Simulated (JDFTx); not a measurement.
# PbO (Litharge) (P4/nmm) in JDFTx: band structure with r2SCAN

Aim: the band structure of PbO (Litharge) with r2SCAN.

Program: JDFTx 1.7.0 (patched build). These are calculated values, not measurements. Logs are shortened: lines on timing, memory, paths and dates and some standing lists are left out, and cuts for length are marked. The log counts tension as positive stress, the text compression.

### Step 1. The crystal as given

Symmetry: P4/nmm, No. 129, tetragonal system. The conventional cell has a = 3.990 Å, b = 3.990 Å, c = 5.010 Å, α = 90.00°, β = 90.00°, γ = 90.00°. Pb (site symmetry 4mm) has 4 O at 2.33 Å as nearest neighbours. O (site symmetry -4m2) has 4 Pb at 2.33 Å as nearest neighbours.

### Step 2. Band structure, r2SCAN

Contents of bands.in:

```
lattice \
    3.9900000000     0.0000000000     0.0000000000 \
    0.0000000000     3.9900000000     0.0000000000 \
    0.0000000000     0.0000000000     5.0100000000
latt-scale 1.889726124626 1.889726124626 1.889726124626
coords-type Lattice
ion Pb     0.5000000000     0.0000000000     0.7600000000 1
ion Pb     0.0000000000     0.5000000000     0.2400000000 1
ion O      0.5000000000     0.5000000000     0.0000000000 1
ion O      0.0000000000     0.0000000000     0.0000000000 1

ion-species pseudo/Pb.upf
ion-species pseudo/O.upf
elec-cutoff 40 320
elec-ex-corr mgga-x-r2scan mgga-c-r2scan
elec-smearing Fermi 0.0018374661
elec-n-bands 27
electronic-minimize nIterations 30 energyDiffThreshold 1e-06
davidson-band-ratio 1.3
forces-output-coords Cartesian
include path.kpoints
symmetries none
fix-electron-density run.$VAR

dump-name bands.$VAR
dump End Ecomponents EigStats BandEigs Kpoints Forces
```

Contents of path.kpoints:

```
kpoint +0.0000000000 +0.0000000000 +0.0000000000 0.020000000000
kpoint +0.0000000000 +0.1250000000 +0.0000000000 0.020000000000
kpoint +0.0000000000 +0.2500000000 +0.0000000000 0.020000000000
kpoint +0.0000000000 +0.3750000000 +0.0000000000 0.020000000000
kpoint +0.0000000000 +0.5000000000 +0.0000000000 0.020000000000
kpoint +0.1000000000 +0.5000000000 +0.0000000000 0.020000000000
kpoint +0.2000000000 +0.5000000000 +0.0000000000 0.020000000000
kpoint +0.3000000000 +0.5000000000 +0.0000000000 0.020000000000
kpoint +0.4000000000 +0.5000000000 +0.0000000000 0.020000000000
kpoint +0.5000000000 +0.5000000000 +0.0000000000 0.020000000000
kpoint +0.4285714286 +0.4285714286 +0.0000000000 0.020000000000
kpoint +0.3571428571 +0.3571428571 +0.0000000000 0.020000000000
kpoint +0.2857142857 +0.2857142857 +0.0000000000 0.020000000000
kpoint +0.2142857143 +0.2142857143 +0.0000000000 0.020000000000
kpoint +0.1428571429 +0.1428571429 +0.0000000000 0.020000000000
kpoint +0.0714285714 +0.0714285714 +0.0000000000 0.020000000000
kpoint +0.0000000000 +0.0000000000 +0.0000000000 0.020000000000
kpoint +0.0000000000 +0.0000000000 +0.1250000000 0.020000000000
kpoint +0.0000000000 +0.0000000000 +0.2500000000 0.020000000000
kpoint +0.0000000000 +0.0000000000 +0.3750000000 0.020000000000
kpoint +0.0000000000 +0.0000000000 +0.5000000000 0.020000000000
kpoint +0.0000000000 +0.1000000000 +0.5000000000 0.020000000000
kpoint +0.0000000000 +0.2000000000 +0.5000000000 0.020000000000
kpoint +0.0000000000 +0.3000000000 +0.5000000000 0.020000000000
kpoint +0.0000000000 +0.4000000000 +0.5000000000 0.020000000000
kpoint +0.0000000000 +0.5000000000 +0.5000000000 0.020000000000
kpoint +0.1000000000 +0.5000000000 +0.5000000000 0.020000000000
kpoint +0.2000000000 +0.5000000000 +0.5000000000 0.020000000000
kpoint +0.3000000000 +0.5000000000 +0.5000000000 0.020000000000
kpoint +0.4000000000 +0.5000000000 +0.5000000000 0.020000000000
kpoint +0.5000000000 +0.5000000000 +0.5000000000 0.020000000000
kpoint +0.4375000000 +0.4375000000 +0.5000000000 0.020000000000
kpoint +0.3750000000 +0.3750000000 +0.5000000000 0.020000000000
kpoint +0.3125000000 +0.3125000000 +0.5000000000 0.020000000000
kpoint +0.2500000000 +0.2500000000 +0.5000000000 0.020000000000
kpoint +0.1875000000 +0.1875000000 +0.5000000000 0.020000000000
kpoint +0.1250000000 +0.1250000000 +0.5000000000 0.020000000000
kpoint +0.0625000000 +0.0625000000 +0.5000000000 0.020000000000
kpoint +0.0000000000 +0.0000000000 +0.5000000000 0.020000000000
kpoint +0.0000000000 +0.5000000000 +0.0000000000 0.020000000000
kpoint +0.0000000000 +0.5000000000 +0.1000000000 0.020000000000
kpoint +0.0000000000 +0.5000000000 +0.2000000000 0.020000000000
kpoint +0.0000000000 +0.5000000000 +0.3000000000 0.020000000000
kpoint +0.0000000000 +0.5000000000 +0.4000000000 0.020000000000
kpoint +0.0000000000 +0.5000000000 +0.5000000000 0.020000000000
kpoint +0.5000000000 +0.5000000000 +0.0000000000 0.020000000000
kpoint +0.5000000000 +0.5000000000 +0.1250000000 0.020000000000
kpoint +0.5000000000 +0.5000000000 +0.2500000000 0.020000000000
kpoint +0.5000000000 +0.5000000000 +0.3750000000 0.020000000000
kpoint +0.5000000000 +0.5000000000 +0.5000000000 0.020000000000
```

Potentials or basis: SG15-PBE-1.2.

The run is started by

```console
> jdftx -c 1 -i bands.in -o bands.out
```

Output:

```text
*************** JDFTx 1.7.0 (patched build) ***************

Input parsed successfully to the following command list (including defaults):
[... the input with its defaults ...]

---------- Initializing the Grid ----------
R =
[      7.54001            0            0  ]
[            0      7.54001            0  ]
[            0            0      9.46753  ]
unit cell volume = 538.245
G =
[   0.833313          0          0  ]
[          0   0.833313          0  ]
[          0          0   0.663656  ]
Minimum fftbox size, Smin = [  64  64  80  ]
Chosen fftbox size, S = [  64  64  80  ]

---------- Initializing tighter grid for wavefunction operations ----------
R =
[      7.54001            0            0  ]
[            0      7.54001            0  ]
[            0            0      9.46753  ]
unit cell volume = 538.245
G =
[   0.833313          0          0  ]
[          0   0.833313          0  ]
[          0          0   0.663656  ]
Minimum fftbox size, Smin = [  44  44  56  ]
Chosen fftbox size, S = [  48  48  56  ]

---------- Exchange Correlation functional ----------
Initialized LibXC exchange functional 'Re-regularized SCAN exchange by Furness et al'
Initialized LibXC correlation functional 'Re-regularized SCAN correlation by Furness et al'

---------- Setting up pseudopotentials ----------
Width of ionic core gaussian charges (only for fluid interactions / plotting) set to 0

Reading pseudopotential file 'pseudo/Pb.upf':
  'Pb' pseudopotential, 'PBE' functional
  Generated using ONCVPSP code by D. R. Hamann
  14 valence electrons, 0 orbitals, 8 projectors, 602 radial grid points, with lMax = 3
  Core radius for overlap checks: 3.09 bohrs.

Reading pseudopotential file 'pseudo/O.upf':
  'O' pseudopotential, 'PBE' functional
  Generated using ONCVPSP code by D. R. Hamann
  6 valence electrons, 0 orbitals, 4 projectors, 602 radial grid points, with lMax = 1
  Core radius for overlap checks: 1.29 bohrs.

Initialized 2 species with 4 total atoms.

Folded 50 k-points by 1x1x1 to 50 k-points.

---------- Setting up k-points, bands, fillings ----------
No reducable k-points.
Computing the number of bands and number of electrons
Calculating initial fillings.
nElectrons:  40.000000   nBands: 27   nStates: 50

----- Setting up reduced wavefunction bases (one per k-point) -----
average nbasis = 6501.920 , ideal nbasis = 6503.754

---------- Setting up ewald sum ----------
Optimum gaussian width for ewald sums = 2.575689 bohr.
Real space sum over 1089 unit cells with max indices [  5  5  4  ]
Reciprocal space sum over 2535 terms with max indices [  6  6  7  ]

---------- Allocating electronic variables ----------
Reading n from file 'run.n' ... done
Reading tau from file 'run.tau' ... done
Initializing wave functions:  (No orbitals for LCAO)  bandwidth-limited random numbers

----------- Band structure minimization -------------
Minimization will be done independently for each quantum number.

---- Minimization of quantum number:     0  [ +0.0000000 +0.0000000 +0.0000000 ]  0.040000000 ----
BandDavidson: Iter:   0  Eband: +0.692942620527462
BandDavidson: Iter:   1  Eband: +0.411176561131547  dEband: -2.817661e-01
BandDavidson: Iter:   2  Eband: +0.205995308821151  dEband: -2.051813e-01
BandDavidson: Iter:   3  Eband: +0.133883466749695  dEband: -7.211184e-02
[... 749 lines of inner loops ...]
BandDavidson: Iter:  10  Eband: +0.094107358871271  dEband: -2.027641e-06
BandDavidson: Iter:  11  Eband: +0.094106842907098  dEband: -5.159642e-07
BandDavidson: Converged (dEband<1.000000e-06)
	FillingsUpdate:  mu: +0.359595517  nElectrons: 40.000000

Dumping 'bands.eigStats' ...
	eMin: -0.378179 at state 0 ( [ +0.000000 +0.000000 +0.000000 ] spin 0 )
	HOMO: +0.330342 at state 15 ( [ +0.071429 +0.071429 +0.000000 ] spin 0 )
	mu  : +0.359596
	LUMO: +0.388727 at state 9 ( [ +0.500000 +0.500000 +0.000000 ] spin 0 )
	eMax: +0.759544 at state 49 ( [ +0.500000 +0.500000 +0.500000 ] spin 0 )
	HOMO-LUMO gap: +0.058386
	Optical gap  : +0.088115 at state 9 ( [ +0.500000 +0.500000 +0.000000 ] spin 0 )
Done!
[note: mu, HOMO and LUMO in a band run belong to the points of the path alone and aren't those of the crystal]
```

It took 3.9 min on 1 thread of Intel Xeon Platinum 8488C (Sapphire Rapids), shared host; peak memory 0.22 GiB.

What came out:

- Band gap along the path: 1.59 eV, indirect (least direct gap 2.40 eV)

Levels at the corners of the path, in eV from the valence-band top:
```
point  band 17  band 18  band 19  band 20  band 21  band 22  band 23  band 24
    Γ    -1.49    -1.45    -1.45     0.00     2.68     5.96     6.07     6.07
    X    -2.78    -2.78    -1.57    -1.57     3.71     3.71     7.05     7.05
    M    -1.75    -1.75    -0.81    -0.81     1.59     1.59     5.73     5.73
    Γ    -1.49    -1.45    -1.45     0.00     2.68     5.96     6.07     6.07
    Z    -1.52    -1.48    -1.48    -0.82     2.27     4.37     4.37     4.50
    R    -2.75    -2.75    -0.95    -0.95     3.46     3.46     6.70     6.70
    A    -2.29    -2.29    -0.81    -0.81     3.96     3.96     5.17     5.17
    Z    -1.52    -1.48    -1.48    -0.82     2.27     4.37     4.37     4.50
    X    -2.78    -2.78    -1.57    -1.57     3.71     3.71     7.05     7.05
    R    -2.75    -2.75    -0.95    -0.95     3.46     3.46     6.70     6.70
    M    -1.75    -1.75    -0.81    -0.81     1.59     1.59     5.73     5.73
    A    -2.29    -2.29    -0.81    -0.81     3.96     3.96     5.17     5.17
```

Caveat: the k mesh is coarse (spacing up to 0.63 Å⁻¹), so the values aren't converged; meta-GGA forces are noisy on this grid; the potentials were made for another functional, which shifts forces and pressure; spin-orbit coupling is left out, which moves the levels of the heavy elements.

### Step 3. For comparison

An earlier run on the cell as given: functional PBEsol; potentials or basis PseudoDojo-SR-PBEsol-0.4.1-standard with smoothed tails; cutoff 1143 eV; density cutoff 9143 eV; k mesh 7 × 7 × 6; occupations fermi-dirac, width 0.05 eV; no spin polarisation.

* Pressure: -0.3 GPa
* Largest force: 0.244 eV/Å
* Band gap on the k mesh: 1.35 eV, indirect (least direct gap 2.28 eV)
* Loewdin charges: Pb +0.76; O -0.70 e
